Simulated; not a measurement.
A 2-atom cell of LaN started from a crystallographic database, 2 atoms and 16 valence electrons in a cell of about 37 Å³, was run 12 times in a plane-wave code, each time on 2 threads of Arm Neoverse N1 (shared host). The times are single readings and vary with the host's load.

```json
{"run": "relaxation, PBE", "k mesh": "8×8×8", "irreducible k": "29", "cutoff (eV)": "420", "plane waves": "725", "bands": "12", "SCF iterations": "29", "wall time": "?", "peak host memory (GiB)": "?"}
{"run": "relaxation, r2SCAN", "k mesh": "8×8×8", "irreducible k": "29", "cutoff (eV)": "500", "plane waves": "941", "bands": "12", "SCF iterations": "27", "wall time": "9.4 s", "peak host memory (GiB)": "0.43"}
{"run": "bands, PBE", "k mesh": "8×8×8", "irreducible k": "29", "cutoff (eV)": "420", "plane waves": "725", "bands": "12", "SCF iterations": "6", "wall time": "1.9 s", "peak host memory (GiB)": "0.29"}
{"run": "single point, r2SCAN", "k mesh": "8×8×8", "irreducible k": "29", "cutoff (eV)": "500", "plane waves": "941", "bands": "12", "SCF iterations": "7", "wall time": "?", "peak host memory (GiB)": "?"}
{"run": "single point, HSE06", "k mesh": "6×6×6", "irreducible k": "16", "cutoff (eV)": "420", "plane waves": "725", "bands": "12", "SCF iterations": "21", "wall time": "100 s", "peak host memory (GiB)": "1.1"}
{"run": "single point, PBE+SOC", "k mesh": "8×8×8", "irreducible k": "29", "cutoff (eV)": "420", "plane waves": "725", "bands": "24", "SCF iterations": "7", "wall time": "7.5 s", "peak host memory (GiB)": "0.44"}
{"run": "single point, PBE0", "k mesh": "6×6×6", "irreducible k": "16", "cutoff (eV)": "420", "plane waves": "725", "bands": "12", "SCF iterations": "15", "wall time": "?", "peak host memory (GiB)": "?"}
{"run": "single point, LDA", "k mesh": "8×8×8", "irreducible k": "29", "cutoff (eV)": "420", "plane waves": "725", "bands": "12", "SCF iterations": "6", "wall time": "?", "peak host memory (GiB)": "?"}
{"run": "relaxation, PBEsol", "k mesh": "8×8×8", "irreducible k": "29", "cutoff (eV)": "420", "plane waves": "725", "bands": "12", "SCF iterations": "45", "wall time": "?", "peak host memory (GiB)": "?"}
{"run": "relaxation, LDA", "k mesh": "8×8×8", "irreducible k": "29", "cutoff (eV)": "420", "plane waves": "701", "bands": "12", "SCF iterations": "53", "wall time": "8.4 s", "peak host memory (GiB)": "0.3"}
{"run": "single point, HSE06+SOC", "k mesh": "4×4×4", "irreducible k": "8", "cutoff (eV)": "420", "plane waves": "725", "bands": "24", "SCF iterations": "28", "wall time": "3.4 min", "peak host memory (GiB)": "0.93"}
{"run": "relaxation, HSE06", "k mesh": "6×6×6", "irreducible k": "16", "cutoff (eV)": "420", "plane waves": "725", "bands": "12", "SCF iterations": "82", "wall time": "?", "peak host memory (GiB)": "?"}
```

**Question.** What time and memory did the runs marked ? need?

**Answer.**
```tsv
run	wall time	peak host memory (GiB)
single point, LDA	1.8 s	0.29
relaxation, HSE06	2.9 min	1.2
single point, PBE0	100 s	1.1
relaxation, PBE	5.3 s	0.31
single point, r2SCAN	3.5 s	0.41
relaxation, PBEsol	7.7 s	0.31
```

Only the levels marked +SOC include spin-orbit coupling.
